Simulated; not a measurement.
# KCl: LAPW beside PAW

The same cell of KCl is computed with all-electron LAPW, frozen-core PAW and all-electron PAW on datasets made for the crystal, to set the results side by side.

Method: DFT PBE, scalar-relativistic.

**Experimental background.**

From a printed reference work, monograph, for a bulk crystal of KCl: band gap 8.68 eV.

The runs below are set against these values where they give the same quantity.

**1. The system as given**

It takes space group Fm-3m (No. 225, cubic). The conventional cell has a = 6.312 Å, b = 6.312 Å, c = 6.312 Å, α = 90.00°, β = 90.00°, γ = 90.00°. K (site symmetry m-3m) has 6 Cl at 3.16 Å as nearest neighbours. Cl (site symmetry m-3m) is surrounded by 6 K at 3.16 Å.

As a file:

```cif
data_structure
_symmetry_space_group_name_H-M 'P 1'
_symmetry_Int_Tables_number 1
_cell_length_a 4.4634
_cell_length_b 4.4634
_cell_length_c 4.4634
_cell_angle_alpha 60.000
_cell_angle_beta 60.000
_cell_angle_gamma 60.000
_cell_volume 62.88
loop_
_atom_site_label
_atom_site_type_symbol
_atom_site_fract_x
_atom_site_fract_y
_atom_site_fract_z
_atom_site_occupancy
K1 K 0.00000 0.00000 0.00000 1
Cl1 Cl 0.50000 0.50000 0.50000 1
```

The cell is a measured one (Crystallography Open Database entry 9003114); the temperature and pressure of the measurement aren't taken into account, and nothing was relaxed.

Atoms are numbered in the order of the input: K1, Cl2.

**2. All-electron LAPW**

Contents of input.yaml:

```yaml
crystal:
  lattice:
    - [0.0, 3.1561, 3.1561]
    - [3.1561, 0.0, 3.1561]
    - [3.1561, 3.1561, 0.0]
  atoms:
    - { symbol: K, position: [0.0, 0.0, 0.0] }
    - { symbol: Cl, position: [0.5, 0.5, 0.5] }
kpoints:
  mp_grid: { grid: [7, 7, 7] }
  band_path:
    path:
      - [0.0, 0.0, 0.0]
      - [0.5, 0.0, 0.5]
      - [0.625, 0.25, 0.625]
      - [0.375, 0.375, 0.75]
      - [0.0, 0.0, 0.0]
      - [0.5, 0.5, 0.5]
      - [0.5, 0.25, 0.75]
      - [0.5, 0.0, 0.5]
    npoints: 14
scf:
  occupations: { method: fermi_dirac, width: 0.03 }
hamiltonian:
  xc: pbe
  pseudopotentials: { kind: all_electron, lapw: { basis_error: 0.0005 } }
output:
  forces: true
  stress: true
  eigenvalues: true
  populations: true
  dos: { projected: true, de: 0.2, e_range: [-14, 8] }
```

Started as:

```bash
$ dft run input.yaml --threads 1 --pin off --max-ram 2048MiB --backend cpu --events-out ev --progress --plain --runs-dir out
```

Output:

```text
K: projections on atomic orbitals take those of the free atom 1s2 2s2 2p6 3s2 3p6 4s1, of charge +0.00 (hamiltonian.pseudopotentials.projection_atoms)
Cl: projections on atomic orbitals take those of the free atom 1s2 2s2 2p6 3s2 3p5, of charge +0.00 (hamiltonian.pseudopotentials.projection_atoms)
LAPW: plane waves up to 6.273 Å⁻¹, error target 5.0e-4 eV per atom; small_component_spin mean_spin; Cl in spheres of 1.559 Å, 15 of its electrons in bands, Dirac shells []; K in spheres of 1.597 Å, 9 of its electrons in bands, Dirac shells []
Engine: dft
Pseudopotentials: kind: all_electron
Pseudopotential: K, LAPW, valence charge 9, Koelling and Harmon's equation, gaussian nucleus
Pseudopotential: Cl, LAPW, valence charge 15, Koelling and Harmon's equation, gaussian nucleus
Functional definition: PBE
  parameter kappa = 0.804
  parameter beta = 0.06672455060314922
  exchange = pbe_x(kappa = kappa, mu = beta*pi^2/3)
  correlation = pbe_c(beta = beta)
Crystal: 2 atoms, lattice volume = 62.876 Å³
Basis set: ecut = 149.90258405991656 eV, 259 PW (Γ), exchange–correlation at level 2
Bands: 16, of which v1, the nominal top of the filled ones, is band 12 counted from 1 (11 counted from 0)
Symmetry: 48 space group operations
Space group: Fm-3m (ITA 225), of the structure as read, at distance tolerance 4.0e-5 Å
k-points: 20 of 343
Non-local potential: K, projectors of the file, none
Non-local potential: Cl, projectors of the file, none
Initial density: superposition of atomic densities (chi_scale 0.1, normalization cell, long waves kept (reshape's long-wave potential 0.00 eV rms))
Initial wavefunctions: plane waves of lowest kinetic energy (no species holds an atomic orbital)
Functional: x = pbe(κ = 0.804, μ = 0.2195149727645171), c = pbe(β = 0.06672455060314922)
iter 1 solved again at ethr=2.05e-3 eV; its pass at ethr=1.00e-1 eV (dr2=4.93e-1 eV) is discarded
SCF iter   1: F=—  HF=-28946.878704 eV  |F-HF|=—  |Δ(HF+E_count)|=         —  Δρ=1.83e-2  dr2=4.92e-1  ethr=2.05e-3  ⟨swp⟩=2.1  Hψ=2139  notcnv=0
preconditioner: auto → none  [insulator: Δε(μ)=5.901 eV  Ē_g=15.443 eV  σ=0.030 eV  W_gap=1.00  n_scr=14 (ndim 8)  ℏωp=17.5 eV  f_vac=0.000  D(μ)=0.00/eV (n_scr^D=0)  ε∞_Penn≈2.3]
iter 2 solved again at ethr=8.25e-5 eV; its pass at ethr=2.05e-3 eV (dr2=1.98e-2 eV) is discarded
SCF iter   2: F=—  HF=-28946.579888 eV  |F-HF|=—  |Δ(HF+E_count)|=   2.99e-1  Δρ=3.83e-3  dr2=1.98e-2  ethr=8.25e-5  ⟨swp⟩=2.0  Hψ=1787  notcnv=0
SCF iter   3: F=—  HF=-28946.583204 eV  |F-HF|=—  |Δ(HF+E_count)|=         —  Δρ=2.74e-3  dr2=1.10e-2  ethr=8.24e-5  ⟨swp⟩=2.9  Hψ=1094  notcnv=0
the basis was enlarged: its passes take 167.8 KiB over the memory plan, 1 of 1 planned eigensolver slots
SCF iter   4: F=—  HF=-28946.590061 eV  |F-HF|=—  |Δ(HF+E_count)|=   6.86e-3  Δρ=4.76e-4  dr2=3.13e-4  ethr=4.58e-5  ⟨swp⟩=2.9  Hψ=1114  notcnv=0
SCF iter   5: F=—  HF=-28946.590493 eV  |F-HF|=—  |Δ(HF+E_count)|=   4.32e-4  Δρ=5.67e-5  dr2=4.15e-6  ethr=1.30e-6  ⟨swp⟩=3.0  Hψ=1071  notcnv=0
SCF iter   6: F=—  HF=-28946.590497 eV  |F-HF|=—  |Δ(HF+E_count)|=   3.66e-6  Δρ=5.57e-6  dr2=3.70e-8  ethr=1.73e-8  ⟨swp⟩=3.0  Hψ=1052  notcnv=0
SCF iter   7: F=-28946.590497 eV  HF=-28946.590497 eV  |F-HF|=6.01e-9  |Δ(HF+E_count)|=   1.17e-7  Δρ=7.39e-7  dr2=3.84e-10  ethr=1.54e-10  ⟨swp⟩=3.0  Hψ=1092  notcnv=0
SCF 1 converged in 7 iterations: F = -28946.590497 eV  dr2 = 3.84e-10
NSCF: frozen V_eff on 99 k-points
SCF converged after 7 iterations
Free energy (F): -28946.590497 eV
Harris-Foulkes:  -28946.590497 eV  (|F-HF|=6.01e-9)
Internal energy: -28946.590497 eV  (E = F + TS)
E sigma→0 (E₀):  -28946.590497 eV
Fermi energy:    3.837544 eV
--- Per-component energies (eV) ---
  E_band       = -1693.920791
  E_kinetic    = 29124.826990
  E_xc         = -1678.967186
  E_electrostatic = -56392.450301  (all electrons and nuclei)
  E_smearing   = -0.000000  (= −TS)
  E_closure    = 0.000000  (closes the sum)
  E_atoms      = -28939.818367  (free atoms, spherical and without spin; not in F)
  Σ components = -28946.590497   (vs F -28946.590497, Δ=0.00e0)
  Basis errors (estimates in eV, not in F): energy 2.2e-4 per atom: plane waves 2.0e-4 (1.1e-4 summed), levels above the bands 1.6e-97, relativity 1.1e-8, radial functions 2.0e-5, core shells 4.8e-7; eigenvalues (radial functions only) 4.2e-6; not estimated: angular momenta, meshes, grids; target (lapw.basis_error) 5.0e-4; muffin-tin radii Cl 1.559 Å, K 1.597 Å
--- Forces (eV/Å), atoms counted from 1 ---
  atom   1  K     -0.00000000     0.00000000    -0.00000000
  atom   2  Cl    -0.00000000     0.00000000     0.00000000
  max |Σ_I F_I| component: 2.05e-31 eV/Å
--- Stress (GPa, compression-positive) ---
        0.577750       0.000000      -0.000000
        0.000000       0.577750      -0.000000
       -0.000000      -0.000000       0.577750
  P = ⅓ Tr σ = 0.5777 GPa (5.777 kbar)
--- Band table (eV; the first three rows and the last of 20) ---
  k-point 0: bands = ["-241.8495", "-180.7599", "-180.7599", "-180.7599", "-25.9866", "-10.8790", "-9.4475", "-9.4475", "-9.4475", "1.2283", "1.2283", "1.2283", "6.3854", "9.5864", "9.5864", "9.5864"]
  k-point 1: bands = ["-241.8495", "-180.7599", "-180.7599", "-180.7599", "-25.9847", "-10.9173", "-9.4492", "-9.4492", "-9.3994", "0.9914", "1.1649", "1.1649", "6.8609", "9.4458", "9.8366", "9.8366"]
  k-point 2: bands = ["-241.8495", "-180.7599", "-180.7599", "-180.7599", "-25.9804", "-10.9958", "-9.4530", "-9.4530", "-9.2985", "0.5413", "1.0287", "1.0287", "7.9063", "9.3955", "10.5345", "10.5345"]
  k-point 19: bands = ["-241.8495", "-180.7599", "-180.7599", "-180.7599", "-25.9737", "-10.8910", "-9.5482", "-9.5137", "-9.3589", "0.6566", "0.7293", "0.8703", "8.9358", "9.6272", "10.6852", "11.0917"]
--- Löwdin populations: 2 sites ---
  site symbol       q [e]
     0      K     18.2382
     1     Cl     17.7096
  spilling = 0.001450 (of n_electrons = 36.000000)
```

It took 11 s on 1 thread of Intel Xeon Platinum 8488C (Sapphire Rapids), shared host; peak memory 0.29 GiB.

Read from it: pressure 0.58 GPa; gap 5.16 eV, direct at Γ.

Levels at the path's labelled points, in eV from the valence-band top:

| point | band 9 | band 10 | band 11 | band 12 | band 13 | band 14 | band 15 |
| --- | --- | --- | --- | --- | --- | --- | --- |
| Γ | -10.68 | 0.00 | 0.00 | 0.00 | 5.16 | 8.36 | 8.36 |
| X | -10.73 | -0.65 | -0.22 | -0.22 | 6.53 | 8.30 | 10.01 |
| U | -10.62 | -0.56 | -0.54 | -0.28 | 7.27 | 9.04 | 9.25 |
| K | -10.62 | -0.56 | -0.54 | -0.28 | 7.27 | 9.04 | 9.25 |
| Γ | -10.68 | 0.00 | 0.00 | 0.00 | 5.16 | 8.36 | 8.36 |
| L | -10.44 | -1.04 | -0.32 | -0.32 | 7.55 | 8.57 | 10.47 |
| W | -10.59 | -0.48 | -0.47 | -0.47 | 8.01 | 8.01 | 9.40 |
| X | -10.73 | -0.65 | -0.22 | -0.22 | 6.53 | 8.30 | 10.01 |

**3. Frozen-core PAW**

Changes to input.yaml since step 2:

```diff
@@ -25,3 +25,3 @@
   xc: pbe
-  pseudopotentials: { kind: all_electron, lapw: { basis_error: 0.0005 } }
+  pseudopotentials: { kind: paw }
 output:
@@ -30,3 +30,9 @@
   eigenvalues: true
+  efg: { contact_densities: true }
   populations: true
+  bader: true
   dos: { projected: true, de: 0.2, e_range: [-14, 8] }
+  write_density: true
+  write_potential: true
+  elf: true
+  volumetric_format: npy
```

Started as:

```bash
$ dft run input.yaml --threads 1 --pin off --max-ram 2048MiB --backend cpu --events-out ev --progress --plain --runs-dir out
```

Output, shortened:

```text
[...]
Pseudopotentials: kind: paw
Pseudopotential: K, paw, valence charge 9, recommended cutoff 420 eV (normal)
Pseudopotential: Cl, paw, valence charge 7, recommended cutoff 420 eV (normal)
[... 1 set-up line as earlier in the session ...]
[...]
Crystal: 2 atoms, lattice volume = 62.876 Å³
Basis set: ecut = 420 eV, 1243 PW (Γ), exchange–correlation on 60×60×60 points (8 copies of the dense FFT grid, shifted against one another)
Bands: 12, of which v1, the nominal top of the filled ones, is band 8 counted from 1 (7 counted from 0)
[... 2 set-up lines as earlier in the session ...]
k-points: 20 of 343
[...]
SCF iter   1: F=—  HF=-2621.222646 eV  |F-HF|=—  |Δ(HF+E_count)|=         —  Δρ=1.96e-4  dr2=1.48e-5  ethr=1.77e-3  ⟨swp⟩=6.2  Hψ=1546  notcnv=0
[...]
       -0.000000       0.000000       0.577177
  P = ⅓ Tr σ = 0.5772 GPa (5.772 kbar)
--- PAW observables at the nuclei: V_zz in 10²¹ V/m², potentials from the cell's mean, atoms counted from 1 ---
  atom   1  K  V_zz =    +0.000000   η = 0.0000   by run symmetry: forbidden
            electrostatic potential = -2062.383800 V   contact ρ = 34766.989317 e/Å³
  atom   2  Cl V_zz =    +0.000000   η = 0.0000   by run symmetry: forbidden
            electrostatic potential = -1772.827803 V   contact ρ = 24093.236072 e/Å³
--- Band table (eV; the first three rows and the last of 20) ---
  k-point 0: bands = ["-26.4216", "-11.3142", "-9.8825", "-9.8825", "-9.8825", "0.7927", "0.7927", "0.7927", "5.9501", "9.1508", "9.1508", "9.1508"]
[...]
--- Löwdin populations: 2 sites ---
  site symbol       q [e]
     0      K      8.2328
     1     Cl      7.7129
  spilling = 0.003394 (of n_electrons = 16.000000)
--- Bader charges: 2 sites ---
  site symbol  charge [e]  shift [e]
     0      K      0.8400     0.0000
     1     Cl     -0.8400     0.0000
  estimated error of the sums over rays = 9.0e-5 e
```

It took 14 s on 1 thread of Intel Xeon Platinum 8488C (Sapphire Rapids), shared host; peak memory 0.38 GiB.

Read from it: pressure 0.58 GPa; gap 5.16 eV, direct at Γ.

| atom | Bader charge (e) | basin volume (Å³) |
| --- | --- | --- |
| K1 | +0.84 | 22.06 |
| Cl2 | -0.84 | 40.27 |

The fields are shown in the conventional cell of this run's space group, carried over from its grid by interpolation.

Density in a lattice plane of the grid's cell (edges 6.31 and 6.31 Å, at 0.000 of the third edge), which holds K and Cl.

Ten even steps from '0' (0.01 e/Å³) to '9' (4.11 e/Å³):
```
985200000233233200000258
542000000123332100000024
110000000011111000000001
000000000000000000000000
000000000000000000000000
000000000000000000000000
111000000001110000000011
332100000024542000000123
233200000258985200000233
014210000279997200001241
233200000258985200000233
332100000024542000000123
111000000001110000000011
000000000000000000000000
000000000000000000000000
000000000000000000000000
110000000011111000000001
542000000123332100000024
985200000233233200000258
997200001241014210000279
```
Columns run along the first of these edges and rows up along the second, over one cell in 24 and 20 even steps from the bottom left corner. Atoms in the plane (fractional): K at (0.00, 0.00), K at (0.50, 0.50), Cl at (0.00, 0.50), Cl at (0.50, 0.00).

ELF in the same plane.

Ten even steps from '0' (0.01) to '9' (0.87):
```
899950059997679995005999
999830058999999985003899
876300037899999873000367
110000013566766531000001
000000000000000000000000
766531000001110000013566
999873000367876300037899
999985003899999830058999
679995005999899950059997
158996016997579961069985
679995005999899950059997
999985003899999830058999
999873000367876300037899
766531000001110000013566
000000000000000000000000
110000013566766531000001
876300037899999873000367
999830058999999985003899
899950059997679995005999
579961069985158996016997
```
Columns run along the first of these edges and rows up along the second, over one cell in 24 and 20 even steps from the bottom left corner. Atoms in the plane (fractional): K at (0.00, 0.00), K at (0.50, 0.50), Cl at (0.00, 0.50), Cl at (0.50, 0.00).

Both are smooth fields of the valence electrons: close to the nuclei they are not physical.

Maxima of ELF outside the ion cores: 0.87 in the shell around Cl, 0.8 Å from Cl.

**4. All-electron PAW on datasets made for the crystal**

Changes to input.yaml since step 3:

```diff
@@ -20,3 +20,3 @@
       - [0.5, 0.0, 0.5]
-    npoints: 14
+    npoints: 8
 scf:
@@ -25,3 +25,3 @@
   xc: pbe
-  pseudopotentials: { kind: paw }
+  pseudopotentials: { kind: all_electron, datasets: crystal }
 output:
@@ -31,8 +31 @@
   efg: { contact_densities: true }
-  populations: true
-  bader: true
-  dos: { projected: true, de: 0.2, e_range: [-14, 8] }
-  write_density: true
-  write_potential: true
-  elf: true
-  volumetric_format: npy
```

Started as:

```bash
$ dft run input.yaml --threads 1 --pin off --max-ram 2048MiB --backend cpu --events-out ev --progress --plain --runs-dir out
```

Output, shortened:

```text
[...]
[... 1 set-up line as earlier in the session ...]
Pseudopotential: K, paw, valence charge 9, recommended cutoff 220 eV (normal), Koelling and Harmon's equation, gaussian nucleus
Pseudopotential: Cl, paw, valence charge 7, recommended cutoff 220 eV (normal), Koelling and Harmon's equation, gaussian nucleus
[... 1 set-up line as earlier in the session ...]
[...]
Crystal: 2 atoms, lattice volume = 62.876 Å³
Basis set: ecut = 220 eV, 459 PW (Γ), exchange–correlation on 48×48×48 points (8 copies of the dense FFT grid, shifted against one another)
Bands: 12, of which v1, the nominal top of the filled ones, is band 8 counted from 1 (7 counted from 0)
[... 2 set-up lines as earlier in the session ...]
k-points: 20 of 343
[...]
--- Forces (eV/Å), atoms counted from 1 ---
  atom   1  K     -0.00000000    -0.00000000     0.00000000
  atom   2  Cl     0.00000000     0.00000000    -0.00000000
[...]
--- Stress (GPa, compression-positive) ---
        0.577686       0.000000       0.000000
       -0.000000       0.577686      -0.000000
        0.000000      -0.000000       0.577686
  P = ⅓ Tr σ = 0.5777 GPa (5.777 kbar)
--- PAW observables at the nuclei: V_zz in 10²¹ V/m², potentials from the cell's mean, atoms counted from 1 ---
  atom   1  K  V_zz =    -0.000000   η = 0.0000   by run symmetry: forbidden
            electrostatic potential = -2062.358785 V   contact ρ = 34807.358928 e/Å³
  atom   2  Cl V_zz =    -0.000000   η = 0.0000   by run symmetry: forbidden
            electrostatic potential = -1772.745507 V   contact ρ = 24118.074226 e/Å³
--- Band table (eV; the first three rows and the last of 20) ---
  k-point 0: bands = ["-25.9866", "-10.8790", "-9.4475", "-9.4475", "-9.4475", "1.2282", "1.2282", "1.2282", "6.3853", "9.5865"]
[...]
```

Wall time 7.9 s (1 thread of Intel Xeon Platinum 8488C (Sapphire Rapids), shared host); peak memory 0.39 GiB.

Read from it: pressure 0.58 GPa; gap 5.16 eV, direct at Γ.

| atom | contact density (e/Å³) |
| --- | --- |
| K1 | 34807.36 |
| Cl2 | 24118.07 |

**5. Side by side**

Highest filled and lowest empty level at the labelled points (eV from each run's valence-band top):

| point | LAPW top | LAPW bottom | PAW top | PAW bottom | crystal datasets top | crystal datasets bottom |
| --- | --- | --- | --- | --- | --- | --- |
| Γ | 0.00 | 5.16 | 0.00 | 5.16 | 0.00 | 5.16 |
| X | -0.22 | 6.53 | -0.22 | 6.53 | -0.22 | 6.53 |
| U | -0.28 | 7.27 | -0.28 | 7.27 | -0.28 | 7.27 |
| K | -0.28 | 7.27 | -0.28 | 7.27 | -0.28 | 7.27 |
| Γ | 0.00 | 5.16 | 0.00 | 5.16 | 0.00 | 5.16 |
| L | -0.32 | 7.55 | -0.32 | 7.55 | -0.32 | 7.55 |
| W | -0.47 | 8.01 | -0.47 | 8.01 | -0.47 | 8.01 |
| X | -0.22 | 6.53 | -0.22 | 6.53 | -0.22 | 6.53 |

| method | pressure (GPa) | gap (eV) | SCF cycles, all passes |
| --- | --- | --- | --- |
| LAPW | 0.58 | 5.16 | 7 |
| PAW | 0.58 | 5.16 | 6 |
| crystal datasets | 0.58 | 5.16 | 7 |

**6. Results**

| quantity | value |
| --- | --- |
| pressure | LAPW 0.58, PAW 0.58, crystal datasets 0.58 GPa |
| gap (LAPW) | 5.16 eV, direct at Γ |
| Bader charges (PAW) | K1 +0.84, Cl2 -0.84 e |
| highest ELF (PAW) | 0.87, 0.79 Å from Cl |

In words: At this geometry the cell is under compression of 0.6 GPa, so it would expand if let go. The gap is 5.16 eV, direct at Γ. It is the Kohn-Sham gap of a semilocal functional, which mostly lies below the gap found in experiment. Against the measured gap of KCl, 8.68 eV (a printed reference work, monograph), the calculated 5.16 eV is off by -40.6 %. Semilocal functionals fall short of gaps. The calculation has no temperature and no excitons. Cl 3p states make 97 % of the projected weight in the top eV of the valence band. The projection holds only the free atom's occupied shells (K 4s, Cl 3p in this range). PAW lies less than 0.01 GPa from LAPW in pressure and less than 0.01 eV in the gap.
